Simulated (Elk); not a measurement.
**SnTe: band structure with TB-mBJ**

**Measured values to compare with.**

From a printed reference work, textbook, for a bulk crystal of SnTe at 300 K: band gap 0.18 eV (direct).

Crystal: SnTe.

```
Te Sn
1.0
     0.00000    3.15085    3.15085
     3.15085    0.00000    3.15085
     3.15085    3.15085    0.00000
Te Sn
1 1
Direct
  0.50000 0.50000 0.50000
  0.00000 0.00000 0.00000
```

```json
{
 "Program": "Elk 11.2.3 (patched build)",
 "Task": "band structure",
 "Functional": "TB-mBJ",
 "Potentials or basis": "APW+lo",
 "rgkmax": "8",
 "k mesh": "7 × 7 × 7",
 "Occupations": "fermi-dirac, width 0.05 eV",
 "Spin": "no spin polarisation",
 "Band path": "G-X-W-K-G-L-U-W-L-K",
 "tasks": "[0, 21]",
 "Muffin-tin radii": "Te 2.6, Sn 2.6 bohr",
 "gmaxvr": "14",
 "lmaxapw": "9",
 "lmaxo": "8",
 "nrmtscf": "1.5",
 "nempty": "8",
 "epsengy": "1e-05",
 "maxscl": "120",
 "mixtype": "1",
 "beta0": "0.15",
 "metagga": "yes"
}
```

```yaml
Band_gap_along_the_path: 0.13 eV, direct
```

Levels at the corners of the path, in eV from the Fermi level:
```
point  band 16  band 17  band 18  band 19  band 20  band 21
    Γ    -2.52    -2.52    -2.52     3.32     3.32     3.32
    X    -5.81    -4.06    -4.06     2.13     4.88     4.88
    W    -5.09    -5.09    -1.17     0.79     4.53     4.53
    K    -5.42    -3.57    -2.92     2.85     2.99     4.17
    Γ    -2.52    -2.52    -2.52     3.32     3.32     3.32
    L    -2.23    -2.23    -0.05     0.08     0.26     0.26
    U    -5.42    -3.57    -2.92     2.85     2.99     4.17
    W    -5.09    -5.09    -1.17     0.79     4.53     4.53
    L    -2.23    -2.23    -0.05     0.08     0.26     0.26
    K    -5.42    -3.57    -2.92     2.85     2.99     4.17
```

It took 100 s on 2 threads of Arm Neoverse V1 (shared host), peak memory 0.22 GiB.

A measured gap of SnTe is 0.18 eV (direct; 300 K; a printed reference work, textbook); the calculated 0.13 eV misses it by -0.05 eV. Spin-orbit coupling on Sn, Te is left out. The value is that of TB-mBJ, without temperature or zero-point motion.

Caveat: this is a model potential without an energy functional, so only levels have meaning; this odd mesh misses L, where the gap lies, so gap, dielectric constants and Born charges aren't listed; spin-orbit coupling is left out, which moves the levels of the heavy elements; some core charge leaks from the spheres.
